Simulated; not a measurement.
What spin–orbit coupling does to the bands of ZnNi

```
Zn Ni
1.0
     2.88913    0.00000    0.00000
     0.00000    2.88913    0.00000
     0.00000    0.00000    2.88913
Zn Ni
1 1
Direct
  0.50000 0.50000 0.50000
  0.00000 0.00000 0.00000
```

Atom numbers follow the list: Zn1, Ni2.

The cell is the one relaxed in the Materials Project (mp-1486), not relaxed further here; entries there can be hypothetical.

Spin polarisation is left out, and whether a magnetic state lies lower isn't shown here.

Methods: DFT, PBE, all-electron LAPW, scalar-relativistic; DFT, PBE, all-electron LAPW, Dirac equation with spin-orbit coupling.

Settings: a Γ-centred 13×13×13 k mesh, Fermi–Dirac smearing of 0.08 eV, basis error target 1 meV/atom, no spin polarisation.

Levels between -6 and 3 eV, each run counted from its own valence-band top where it has a gap, else its Fermi level. Scalar levels are listed once for both spins; with the coupling every spinor state is counted. Levels near the edges of the range can cross them.

At Γ (0.000, 0.000, 0.000) the scalar-relativistic levels are -2.15 (×2), -0.91 (×3). What are they with spin–orbit coupling?

-2.16 (×4), -0.96 (×4), -0.82 (×2).

At R (0.500, 0.500, 0.500) the scalar-relativistic levels are -3.19 (×3), -0.57 (×2). What are they with spin–orbit coupling?

-3.21 (×4), -3.17 (×2), -0.57 (×4).

At M (0.500, 0.500, 0.000) the scalar-relativistic levels are -3.76, -1.91, -1.38 (×2), -1.15 (×2), -0.59. What are they with spin–orbit coupling?

-3.76 (×2), -1.93 (×2), -1.40 (×2), -1.38 (×2), -1.19 (×2), -1.13 (×2), -0.59 (×2).

Timing: of two timed runs behind this (inputs of 2 atoms), the shorter needed 21 s of wall time and the longer 3 min, on one thread of AMD EPYC 7R43 (Zen 3). Launch command: `dft run input.yaml --threads 1 --pin off --max-ram 2048MiB --backend cpu --events-out ev --progress --plain --runs-dir out`. The hosts were shared with other jobs. The program was a development build.
